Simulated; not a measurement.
# Perturbing TiGe₂

Base: an entry of the Crystallography Open Database (COD), ions relaxed with PBE at fixed cell.

```
Ti Ge
1.0
     0.00000    4.29700    4.43200
     2.51500    0.00000    4.43200
     2.51500    4.29700    0.00000
Ti Ge
2 4
Direct
  0.00000 0.00000 0.00000
  0.25000 0.25000 0.25000
  0.66999 0.66999 0.33001
  0.33001 0.33001 0.66999
  0.58001 0.58001 0.91999
  0.91999 0.91999 0.58001
```

Atom numbers follow the list; atoms alike are taken as one site, whose name carries the number of the first.

All values are calculated (DFT, PBE, plane waves and PAW, scalar-relativistic, 420 eV cutoff, Γ-centred 12×12×12 k-points, Fermi–Dirac smearing 0.05 eV), not measured.

Gradients in 10²¹ V/m²:

```
site       atoms  V_zz base  η base  V_zz variant  η variant
  Ti        1, 2      -3.33    0.66         -2.60       0.23
  Ge  3, 4, 5, 6     -11.97    0.26        -10.79       0.40
```

(1) Which change was made?
A. z compressed by 3 %, ions relaxed
B. volume scaled by 0.98, ions relaxed
C. volume scaled by 1.06, ions relaxed
D. z stretched by 3 %, ions relaxed

Answers

(1) A. The largest change of V_zz is on Ge, from -11.97 to -10.79. In per cent, |V_zz| changes by -22 on Ti, -10 on Ge (all sites that start above 2). Where |V_zz| stays above 0.1, η moves most on Ti, from 0.66 to 0.23.

The run finds no gap above 0.1 eV (a metal, or nearly one), so the gradients can move by 10 % or more with the k-mesh.
For the base: At this cell the PBE pressure is 2.9 GPa (principal stresses up to 8 GPa in size), so it isn't the equilibrium cell of PBE.
For the variant: At this changed cell the PBE pressure is 6 GPa.

Run times: 5 timed runs behind this (inputs of 6 atoms) took 2.2 to 2.9 min of wall time each (median 2.3 min), on one thread of Intel Xeon Platinum 8488C (Sapphire Rapids). Launch command: `dft run input.yaml --threads 1 --pin off --max-ram 3072MiB --backend cpu --events-out ev --progress --plain --runs-dir out`. The hosts were shared, and the program was a development build.
